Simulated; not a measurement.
**CoO: the effect of functional**

CoO:

```
Co O
1.0
     1.59147    0.91883    2.54925
    -1.59147    0.91883    2.54925
     0.00000   -1.83767    2.54925
Co O
1 1
Direct
  0.99898 0.99898 0.99898
  0.75102 0.75102 0.75102
```

Measurements of this composition are mostly on another form, of space group No. 225.

The cell isn't the ideal one: volume scaled by 0.98.

Alike in all runs:

```yaml
Program: an electronic-structure code
Task: single point
Potentials_or_basis: all-electron LAPW, scalar-relativistic
Cutoff: 462 eV (chosen from the basis error)
Basis_error_allowed: 0.001 eV/atom
k_mesh: 10 × 10 × 10
Occupations: fermi-dirac, width 0.05 eV
Spin: collinear spin, ferromagnetic start
Starting_moments: "[2.0, 0.0] μB"
```

| functional | pressure (GPa) | moment (μB) |
| --- | --- | --- |
| LDA | -14.5 | 2.49 |
| PBEsol | -5.8 | 2.69 |
| r2SCAN | ? | ? |

**Question.** What does the run with functional r2SCAN give?

**Answer.** Pressure 7.8 GPa; moment 2.99 μB.

Caveats: a cell with one magnetic atom can't hold antiferromagnetic order, which such compounds often take.

Wall-clock times with 2 atoms in the input: PBEsol single point, 59 s on 2 threads of Arm Neoverse V1; r2SCAN single point, 72 s on 2 threads of Arm Neoverse V2; LDA single point, 79 s on 2 threads of Arm Neoverse V2. The times give a sense of scale, and aren't a controlled comparison. The hosts were shared with other jobs. The program was a development build.
